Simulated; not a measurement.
## MgC2: the effect of target pressure

Crystal: MgC2.

```
Mg C
1.0
     3.95078    0.00000    0.00000
     0.00000    3.95078    0.00000
     0.00000    0.00000    4.98709
Mg C
2 4
Direct
  0.00000 0.00000 0.50000
  0.50000 0.50000 0.00000
  0.38766 0.61235 0.50000
  0.11235 0.11235 0.00000
  0.61235 0.38766 0.50000
  0.88765 0.88765 0.00000
```

The cell comes from a database or a generator and needn't be the stable form of this composition.

Alike in all runs:

```yaml
Program: an electronic-structure code
Task: relaxation of cell and atoms
Functional: LDA
Potentials_or_basis: built-in PAW
Cutoff: "420 eV (not typed: the program's choice for these potentials)"
k_mesh: 5 × 5 × 5
Occupations: fermi-dirac, width 0.05 eV
Spin: no spin polarisation
```

Each run relaxes the cell or the atoms first.

| target pressure | target pressure | relaxed volume (Å³/atom) | gap on the mesh (eV) |
| --- | --- | --- | --- |
| 10 GPa | 10 GPa | ? | ? |
| 20 GPa | 20 GPa | 10.32 | 1.58 |
| 30 GPa | 30 GPa | 9.76 | 1.28 |

Question: What does the run with target pressure 10 GPa give?

Answer: Relaxed volume 11.06 Å³/atom; gap on the mesh 1.93 eV.

Caveats: odd divisions of the mesh miss points on the zone boundary, where band edges often lie, so the gap on the mesh can be too wide; the plane-wave basis is chosen anew once the cell has moved, so the energies of steps on either side of that aren't comparable; the PAW data sets come from PBE, with cores solved anew for the run's functional, which leaves a small shift of forces and pressure; the volume moved by over 15 % (some runs).

A k mesh can miss the band edges.

Timing: 3 timed runs behind this (LDA cell relaxation; inputs of 6 atoms) needed 9.3 to 14 s of wall time each, on 2 threads of Intel Xeon at 2.7 GHz. Launch command: `dft run input.yaml --threads 2 --pin off --max-ram 5632MiB --backend cpu --events-out ev --progress --plain --runs-dir out`. The hosts were shared with other jobs. The program was a development build.
